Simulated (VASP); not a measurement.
# Energy difference of two geometries: which plane-wave cutoff (eV) is enough?

VASP 6.6.1, energy difference of two geometries with PBE. Wanted: energy difference within 0.5 meV/atom.

How a row was found: one setting at a time is tightened, the rest of the input stays as it is, and the loosest value from which all tighter runs agree with the tightest within half of the tolerance is taken.

| Material | Plane-wave cutoff (eV) |
|---|---|
| MgTe (F-43m) | 230 |
| AlN (F-43m) | 460 |
| GaAs (F-43m) | 280 |
| BeS (F-43m) | 260 |
| AlP (F-43m) | 330 |
| MgO (Fm-3m) | 400 |
| Be (P6_3/mmc) | 250 |
| BN (R3m) | 520 |
| AlN (Fm-3m) | 460 |
| PbO₂ (P4_2/mnm) | 400 |

Compounds with C, N, O or F here need 400 to 520 eV, materials without C, N, O and F 230 to 330 eV; the medians are 460 and 260 eV.

Cost: 10 timed runs behind this (PBE relaxation; inputs of 2 to 6 atoms) needed 2.3 to 34 min of wall time each (median 7.2 min), on 1 to 8 MPI ranks of various AMD EPYC and Intel Xeon processors. The hosts were shared with other jobs.
